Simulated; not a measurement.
YC2: the effect of Hubbard term

YC2:

```
Y C
1.0
    -1.83855    1.83855    3.09410
     1.83855   -1.83855    3.09410
     1.83855    1.83855   -3.09410
Y C
1 2
Direct
  0.00000 0.00000 0.00000
  0.60490 0.60490 0.00000
  0.39510 0.39510 0.00000
```

Alike in all runs:

| Item | Value |
| --- | --- |
| Program | unnamed code |
| Task | band structure |
| Functional | r2SCAN |
| Potentials or basis | built-in PAW |
| Cutoff | 500 eV (not typed: the program's choice for these potentials) |
| k mesh | 10 × 10 × 10 |
| Occupations | fermi-dirac, width 0.05 eV |
| Spin | no spin polarisation |
| Path | [["G", "X", "Y", "S", "G", "Z", "S1", "N", "P", "Y1", "Z"], ["X", "P"]] |
| Points for each segment of the path | 14 |
| Hubbard projectors | ortho-atomic (the default) |
| Double counting | fll (the default) |

```tsv
Hubbard term	pressure (GPa)	largest force (eV/Å)
none	-0.6	0.35
Y d U = 1 eV	?	?
Y d U = 2 eV	1.6	0.20
Y d U = 3 eV	2.7	0.16
Y d U = 4 eV	3.9	0.14
Y d U = 5 eV	5.1	0.12
Y d U = 6 eV	6.4	0.09
Y d U = 8 eV	9.1	0.02
```

Q: What does the run with Hubbard term Y d U = 1 eV give?

A: Pressure 0.5 GPa; largest force 0.28 eV/Å.

Worked out: A parabola through the other rows of the pressure, of slope 1.07 GPa per eV there, gives 0.5 GPa, against the run's 0.5. A parabola through the other rows of the largest force, of slope -0.0556 eV/Å per eV there, gives 0.28 eV/Å, against the run's 0.28.

Caveats: the PAW data sets come from PBE, with cores solved anew for the run's functional, which leaves a small shift of forces and pressure; U without spin polarisation on a metal has little footing (some runs); the U is typed as a test and isn't derived for this compound (some runs).

Wall times with 3 atoms in the input: r2SCAN band structure, 7.1 s; r2SCAN+U band structure (7 runs), 7.1 to 8.7 s each. They ran on 2 threads of Arm Neoverse V2. Launch command: `dft run input.yaml --threads 2 --pin off --max-ram 5632MiB --backend cpu --events-out ev --progress --plain --runs-dir out`. The times give a sense of scale, and aren't a controlled comparison. The hosts were shared with other jobs. The program was a development build.
